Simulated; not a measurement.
**MgS under changes of volume**

One of the cells (22.740 Å³/atom); the others are scaled copies at fixed shape and fractional positions:

```
CELL_PARAMETERS angstrom
0.00000 2.83312 2.83312
2.83312 0.00000 2.83312
2.83312 2.83312 0.00000
ATOMIC_POSITIONS crystal
S 0.25000 0.25000 0.25000
Mg 0.00000 0.00000 0.00000
```

The cell comes from a database or a generator and needn't be the stable form of this composition.

```yaml
Program: an electronic-structure code
Functional: r2SCAN
Potentials_or_basis: all-electron LAPW, scalar-relativistic
Cutoff: 208 eV (chosen from the basis error)
Basis_error_allowed: 0.001 eV/atom
k_mesh: 8 × 8 × 8
Occupations: fermi-dirac, width 0.05 eV
Spin: no spin polarisation
```

| volume (Å³/atom) | energy over the lowest point (meV/atom) | pressure (GPa) | gap on the mesh (eV) |
| --- | --- | --- | --- |
| 21.376 | ? | ? | ? |
| 21.831 | 6.37 | 2.5 | 4.29 |
| 22.285 | 1.31 | 1.1 | 4.24 |
| 22.740 | 0.00 | -0.1 | 4.13 |
| 23.195 | 2.06 | -1.3 | 4.03 |
| 23.650 | 7.17 | -2.3 | 3.93 |
| 24.105 | 15.06 | -3.2 | 3.83 |

Q: What does the run at 21.376 Å³/atom give?

A: Energy over the lowest point 15.53 meV/atom; pressure 4.0 GPa; gap on the mesh 4.27 eV.

Worked out: A Birch-Murnaghan fit of order 3 (a polynomial in V^(-2/3)) to the other rows has its minimum at 22.68 Å³/atom with B0 = V·E''(V) = 60 GPa and B' = 4.1. It gives 15.58 meV/atom at 21.376 Å³/atom, against the run's 15.53, and -dE/dV = 4.0 GPa, against 4.0. A parabola through the other rows of the gap, of slope -3.09 eV per unit of ln V there, extrapolates to 4.37 eV, against the run's 4.27.

Energies are extrapolated to zero smearing.

A mesh can miss the band edges.

Cost: 7 timed runs behind this (r2SCAN single point; inputs of 2 atoms) took 16 to 24 s of wall time each (median 17 s), on one thread of Intel Xeon at 2.5 GHz (Skylake/Cascade Lake). Launch command: `dft run input.yaml --threads 1 --pin off --max-ram 3072MiB --backend cpu --events-out ev --progress --plain --runs-dir out`. The hosts were shared, so the times are rough. The program was a development build.
